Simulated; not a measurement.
Input and command of a calculation (plane waves; scalar-relativistic PAW potentials unless the input names others):

```yaml
crystal:
  lattice:
    - [2.5351885486, 1.463691791, 4.5749223632]
    - [-2.5351885486, 1.463691791, 4.5749223632]
    - [0.0, -2.9273835819, 4.5749223632]
  atoms:
    - { symbol: Ni, position: [0.5, 0.5, 0.5], spin: 1.77 }
    - { symbol: Pt, position: [0.0, 0.0, 0.0] }
    - { symbol: F, position: [0.2464672177, 0.6113066827, 0.8930750169] }
    - { symbol: F, position: [0.8930750169, 0.2464672177, 0.6113066827] }
    - { symbol: F, position: [0.6113066827, 0.8930750169, 0.2464672177] }
    - { symbol: F, position: [0.7535327823, 0.3886933173, 0.1069249831] }
    - { symbol: F, position: [0.1069249831, 0.7535327823, 0.3886933173] }
    - { symbol: F, position: [0.3886933173, 0.1069249831, 0.7535327823] }
basis:
  ecutwfc: "300 eV"
kpoints:
  mp_grid: { grid: [6, 6, 6] }
hamiltonian:
  xc: pbe
scf:
  occupations: { method: gaussian, width: 0.02 }
  eigensolver: { kind: davidson }
output:
  forces: true
  eigenvalues: true
  stress: true
magnetization:
  spin_polarized: true
```

```bash
dft run input.yaml --threads 1 --pin off --max-ram 2560MiB --backend cpu --events-out ev --progress --plain --runs-dir out
```

Abridged log:
```
Warning: basis.ecutwfc = 300 eV is below the records' recommended 420 eV, and the density's cutoff is lower with it unless basis.ecutrho_ratio is high enough to keep the records' density cutoff: compare with a run at a higher cutoff
Pseudopotentials: kind: paw
Pseudopotential: Ni, paw, valence charge 18, recommended cutoff 420 eV (normal)
Pseudopotential: Pt, paw, valence charge 18, recommended cutoff 420 eV (normal)
Pseudopotential: F, paw, valence charge 7, recommended cutoff 420 eV (normal)
Functional definition: PBE
Crystal: 8 atoms, lattice volume = 101.858 Å³
Basis set: ecut = 300 eV, 1201 PW (Γ), exchange–correlation on 64×64×64 points (8 copies of the dense FFT grid, shifted against one another)
Bands: 48, of which v1, the nominal top of the filled ones, is band 39 counted from 1 (38 counted from 0)
Symmetry: 6 space group operations
Space group: R-3 (ITA 148), of the structure as read, at distance tolerance 4.7e-5 Å
Magnetic group: BNS 148.17 (UNI 1247), of the structure as read, at distance tolerance 4.7e-5 Å
k-points: 40 of 216
Initial density: superposition of atomic densities (chi_scale 0.1, normalization cell, long waves kept (reshape's long-wave potential 0.05 eV rms))
Starting moments: Σ|m| = 1.77 μB on 1 of 8 sites
Initial wavefunctions: pseudopotential atomic-orbital guess
Functional: x = pbe(κ = 0.804, μ = 0.21951497), c = pbe(β = 0.06672455)
SCF iter   1: F=—  HF=-23213.097125 eV  |F-HF|=—  |Δ(HF+E_count)|=         —  Δρ=2.50e-1 (↑1.09e-1 ↓2.50e-1) dr2=1.03e2  dr2_m=6.14e0  M=0.030 μB ∫|m|=0.092 μB  β_m=0.30  ethr=1.00e-1  ⟨swp⟩=5.3  Hψ=11439  notcnv=0
Mixer restart at iter 1: flushing history
spin=Collinear: Kerker preconditioning applied to the charge; magnetization (m = ρ↑ − ρ↓) channel mixes plain (no charge-response kernel on spin).
SCF iter   2: F=—  HF=-23205.601938 eV  |F-HF|=—  |Δ(HF+E_count)|=    7.50e0  Δρ=5.66e-2 (↑4.76e-2 ↓5.66e-2) dr2=6.74e0  dr2_m=4.31e-1  M=2.000 μB ∫|m|=2.034 μB  β_m=0.32  ethr=8.66e-3  ⟨swp⟩=3.5  Hψ=16170  notcnv=0  defer=18
spin=Collinear: Resta preconditioning applied to the charge; magnetization (m = ρ↑ − ρ↓) channel mixes plain (no charge-response kernel on spin).
SCF iter   3: F=—  HF=-23204.481795 eV  |F-HF|=—  |Δ(HF+E_count)|=    1.12e0  Δρ=3.79e-2 (↑3.23e-2 ↓3.79e-2) dr2=2.40e0  dr2_m=3.05e-1  M=2.000 μB ∫|m|=2.059 μB  β_m=0.58  ethr=8.64e-3  ⟨swp⟩=3.8  Hψ=8020  notcnv=0  defer=33
SCF iter   4: F=—  HF=-23203.699390 eV  |F-HF|=—  |Δ(HF+E_count)|=   7.82e-1  Δρ=3.02e-2 (↑1.17e-2 ↓3.02e-2) dr2=1.04e0  dr2_m=1.38e-1  M=2.000 μB ∫|m|=2.110 μB  β_m=0.52  ethr=3.08e-3  ⟨swp⟩=5.2  Hψ=9221  notcnv=0  defer=49
SCF iter   5: F=—  HF=-23203.743146 eV  |F-HF|=—  |Δ(HF+E_count)|=   4.38e-2  Δρ=1.93e-2 (↑3.09e-3 ↓1.93e-2) dr2=2.54e-1  dr2_m=9.13e-2  M=2.000 μB ∫|m|=2.116 μB  β_m=0.76  ethr=1.33e-3  ⟨swp⟩=3.1  Hψ=8056  notcnv=0  defer=7
SCF iter   6: F=—  HF=-23203.884557 eV  |F-HF|=—  |Δ(HF+E_count)|=   1.41e-1  Δρ=6.47e-3 (↑1.54e-3 ↓6.47e-3) dr2=5.70e-2  dr2_m=7.39e-3  M=2.000 μB ∫|m|=2.119 μB  β_m=0.82  ethr=3.26e-4  ⟨swp⟩=4.7  Hψ=9053  notcnv=0  defer=10
SCF iter   7: F=—  HF=-23203.873870 eV  |F-HF|=—  |Δ(HF+E_count)|=   1.07e-2  Δρ=1.85e-3 (↑1.63e-3 ↓1.85e-3) dr2=8.67e-4  dr2_m=2.22e-3  M=2.000 μB ∫|m|=2.115 μB  β_m=0.87  ethr=7.31e-5  ⟨swp⟩=3.7  Hψ=8737  notcnv=0  defer=13
SCF iter   8: F=—  HF=-23203.873998 eV  |F-HF|=—  |Δ(HF+E_count)|=   1.27e-4  Δρ=4.85e-4 (↑1.84e-4 ↓4.85e-4) dr2=1.55e-4  dr2_m=7.03e-5  M=2.000 μB ∫|m|=2.117 μB  β_m=0.92  ethr=1.11e-6  ⟨swp⟩=3.5  Hψ=9689  notcnv=0  defer=17
SCF iter   9: F=—  HF=-23203.874000 eV  |F-HF|=—  |Δ(HF+E_count)|=   2.56e-6  Δρ=3.10e-4 (↑2.05e-4 ↓3.10e-4) dr2=3.63e-5  dr2_m=5.33e-5  M=2.000 μB ∫|m|=2.118 μB  β_m=0.96  ethr=1.98e-7  ⟨swp⟩=3.0  Hψ=8891  notcnv=0  defer=2
SCF iter  10: F=—  HF=-23203.873972 eV  |F-HF|=—  |Δ(HF+E_count)|=   2.82e-5  Δρ=4.29e-5 (↑1.23e-5 ↓4.29e-5) dr2=1.53e-6  dr2_m=3.77e-7  M=2.000 μB ∫|m|=2.118 μB  β_m=0.91  ethr=4.65e-8  ⟨swp⟩=3.0  Hψ=8332  notcnv=0  defer=2
SCF iter  11: F=—  HF=-23203.873972 eV  |F-HF|=—  |Δ(HF+E_count)|=   1.70e-7  Δρ=1.00e-5 (↑4.47e-6 ↓1.00e-5) dr2=5.21e-8  dr2_m=1.94e-8  M=2.000 μB ∫|m|=2.118 μB  β_m=0.96  ethr=1.97e-9  ⟨swp⟩=3.0  Hψ=8432  notcnv=0  defer=1
SCF iter  12: F=-23203.873972 eV  HF=-23203.873972 eV  |F-HF|=1.89e-8  |Δ(HF+E_count)|=   5.30e-8  Δρ=3.25e-6 (↑2.44e-6 ↓3.25e-6) dr2=2.12e-8  dr2_m=7.06e-10  M=2.000 μB ∫|m|=2.119 μB  ethr=6.68e-11  ⟨swp⟩=3.5  Hψ=9158  notcnv=0  defer=1
SCF 1 converged in 12 iterations: F = -23203.873972 eV  dr2 = 2.12e-8
  Residual-converged pass: ⟨swp⟩=2.0  Hψ=5196  notcnv=0  max |occ|·‖R‖ = 6.6e-6 eV (tolerance 6.7e-6 eV) dr2=2.12e-8  dr2_m=7.10e-10  dr2_onsite=4.20e-9  max |Δocc| = 7.1e-320
the search or the solves at the SCF's close seem to have found levels that the self-consistency loop had missed (the run counts 3). By its estimate they hold under 1e-12 electrons; where the run keeps them, the occupations were computed again with them
SCF converged after 12 iterations
Magnetization: 2.0000 μB (40.0000 up, 38.0000 down)
Absolute magnetization: 2.1193 μB (∫|ρ↑−ρ↓|, with the PAW one-centre terms)
Spin contamination: 0.0107 ħ² per cell (⟨S²⟩ above its minimum at these occupations)
Per-site moments (μB) at R_I (Å): [(1.60935448, 0.82695888), (0.04432338, 0.81495134), (0.04512587, 0.81495134), (0.04512587, 0.81495134), (0.04512587, 0.81495134), (0.04512587, 0.81495134), (0.04512587, 0.81495134), (0.04512587, 0.81495134)]
Free energy (F): -23203.873972 eV
Harris-Foulkes:  -23203.873972 eV  (|F-HF|=1.89e-8)
Internal energy: -23203.873972 eV  (E = F + TS)
E sigma→0 (E₀):  -23203.873972 eV
Fermi energy:    5.606087 eV
--- Forces (eV/Å), atoms counted from 1 ---
  atom   1  Ni     0.00000000     0.00000000     0.00000000
  atom   2  Pt     0.00000000     0.00000000     0.00000000
  atom   3  F     -0.13646944     0.00613416     0.08520315
  atom   4  F      0.06292238    -0.12125308     0.08520315
  atom   5  F      0.07354705     0.11511892     0.08520315
  atom   6  F      0.13646944    -0.00613416    -0.08520315
  atom   7  F     -0.06292238     0.12125308    -0.08520315
  atom   8  F     -0.07354705    -0.11511892    -0.08520315
--- Stress (GPa, compression-positive) ---
       -1.143565       0.000066       0.000000
       -0.000066      -1.143565       0.000000
        0.000000       0.000000      -0.952329
  P = ⅓ Tr σ = -1.0798 GPa (-10.798 kbar)
```

Apart from outputs, empty bands and the relaxation, which only the reference makes, the input differs from a reference run on usual settings in scf.eigensolver.kind: not typed → "davidson"; basis.ecutwfc: 420 → "300 eV". The reference, at the same geometry, ended its own course with pressure 0.01 GPa, largest force 0.001 eV/Å, gap on the mesh 1.07 eV. This run converged in 12 SCF iterations with an energy at zero smearing 553 meV/atom above the reference's, pressure -1.08 GPa, largest force 0.161 eV/Å, gap on the mesh 1.07 eV. Its cutoff is looser than usual, and the result moved.

Moments start parallel, and another magnetic order may lie lower. No Hubbard U is used, which oxides and halides of open 3d shells often need for their gap.

Time: 28 s on 1 thread of Oxide Virtual Turin-like Processor (Zen 5), with other jobs on the host, peak memory 0.51 GiB.